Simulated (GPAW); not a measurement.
The system is BAs.

```
As B
1.0
     0.00000    2.38850    2.38850
     2.38850    0.00000    2.38850
     2.38850    2.38850    0.00000
As B
1 1
Direct
  0.75000 0.75000 0.75000
  0.00000 0.00000 0.00000
```

```yaml
Program: GPAW 26.7.0
Task: relaxation of cell and atoms
Functional: RPBE
Dispersion: D4
Potentials_or_basis: the program's PAW data sets (release 1.2.1) made for this functional
Cutoff: 800 eV
Basis: pw
k_mesh: 10 × 10 × 10
Occupations: fermi-dirac, width 0.05 eV
Spin: no spin polarisation
```

At the start: pressure -4.2 GPa; volume 13.63 Å³/atom.

**Question.** How do energy, volume and symmetry change on relaxing?

**Answer.** Over 4 steps the energy falls by 5.2 meV/atom and the volume is 13.22 Å³/atom (-3.0 %); space group F-43m (No. 216, to 0.05 Å).

The path:
| step | energy change (eV) | largest force (eV/Å) | pressure (GPa) | volume (Å³) |
| --- | --- | --- | --- | --- |
| 1 | 0.0000 | 0.0000 | -4.18 | 27.25 |
| 2 | -0.0046 | 0.0000 | -3.19 | 27.05 |
| 3 | -0.0103 | 0.0000 | 0.13 | 26.41 |
| 4 | -0.0104 | 0.0000 | 0.00 | 26.44 |

Final structure:
```cif
data_structure
_symmetry_space_group_name_H-M 'P 1'
_symmetry_Int_Tables_number 1
_cell_length_a 3.3438
_cell_length_b 3.3438
_cell_length_c 3.3438
_cell_angle_alpha 60.000
_cell_angle_beta 60.000
_cell_angle_gamma 60.000
_cell_volume 26.44
loop_
_atom_site_label
_atom_site_type_symbol
_atom_site_fract_x
_atom_site_fract_y
_atom_site_fract_z
_atom_site_occupancy
As1 As 0.75000 0.75000 0.75000 1
B1 B 0.00000 0.00000 0.00000 1
```

Caveat: the real-space grid changes only in steps as the cell moves.

The RPBE+D4 cell relaxation behind this (2 atoms in its input) took 57 s of wall time on one thread of Intel Xeon 6975P-C (Granite Rapids). The host was shared with other jobs, which can slow a run.
